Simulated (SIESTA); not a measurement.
## WSeS: equation of state with PBE

The system is WSeS, a slab with vacuum.

```
W Se S
1.0
     3.24783    0.00000    0.00000
    -1.62392    2.81270    0.00000
     0.00000    0.00000   22.77338
W Se S
2 2 2
Direct
  0.33333 0.66667 0.45132
  0.00000 0.00000 0.15055
  0.00000 0.00000 0.37720
  0.00000 0.00000 0.52538
  0.33333 0.66667 0.21810
  0.33333 0.66667 0.08305
```

| Item | Value |
| --- | --- |
| Program | SIESTA 5.4.2 |
| Task | equation of state |
| Functional | PBE |
| Potentials or basis | PseudoDojo 0.4 standard (PBE files) |
| Basis | DZP (energy shift 0.003 Ry; two zetas on semicore shells) |
| Grid cutoff | 800 Ry |
| Energy shift | 0.003 Ry |
| k mesh | 9 × 9 × 2 |
| Occupations | fermi-dirac, width 0.05 eV |
| Spin | no spin polarisation |

| Item | Value |
| --- | --- |
| Equilibrium volume | 36.08 Å³/atom |
| Bulk modulus at fixed shape and positions | 77 GPa |
| Pressure derivative of the bulk modulus | 4.5 |

Energy against volume, from the lowest point:
```tsv
volume (Å³/atom)	energy (meV/atom)
32.593	96.99
33.286	59.83
33.980	32.57
34.673	14.08
35.367	3.45
36.060	0.00
36.754	2.95
```

All runs of the series together: 24 min on 1 thread of Intel(R) Xeon(R) Platinum 8488C (Sapphire Rapids) (shared host).

Caveat: short orbitals over semicore shells can move pressures by several GPa; the cell was scaled at fixed shape and fractional positions, which overstates the stiffness of a crystal with free parameters, most of all of layers and chains; the basis of atomic orbitals isn't converged, which shifts pressures, moduli and gaps. Spin-orbit coupling is left out, which matters for the levels of W.
